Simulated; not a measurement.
SiB6:

```
CELL_PARAMETERS angstrom
4.13000 0.00000 0.00000
0.00000 4.13000 0.00000
0.00000 0.00000 4.13000
ATOMIC_POSITIONS crystal
Si 0.00000 0.00000 0.00000
B 0.50000 0.50000 0.79000
B 0.50000 0.50000 0.21000
B 0.50000 0.79000 0.50000
B 0.79000 0.50000 0.50000
B 0.50000 0.21000 0.50000
B 0.21000 0.50000 0.50000
```

Program: an electronic-structure code. Alike in all runs: potentials or basis built-in PAW; no spin polarisation; cell as given; k mesh 7 × 7 × 7; cutoff (eV) 420.

Problem. Order these runs on this cell by their pressure, lowest first.
A. level PBEsol+D3(BJ); smearing gaussian 0.05 eV; points for each segment of the path 10
B. level PBE; smearing gaussian 0.02 eV
C. level PBEsol; smearing gaussian 0.05 eV

Solution. A (-1.0 GPa), C (1.7 GPa), B (4.0 GPa).

Caveats: the PAW data sets come from PBE, with cores solved anew for the run's functional, which leaves a small shift of forces and pressure (some runs).

Time and hardware: 3 timed runs behind this (inputs of 7 atoms) needed 0.47 to 1.2 s of wall time each, on 4 threads of Arm Neoverse V2. The hosts were shared, so the times are rough. The program was a development build.
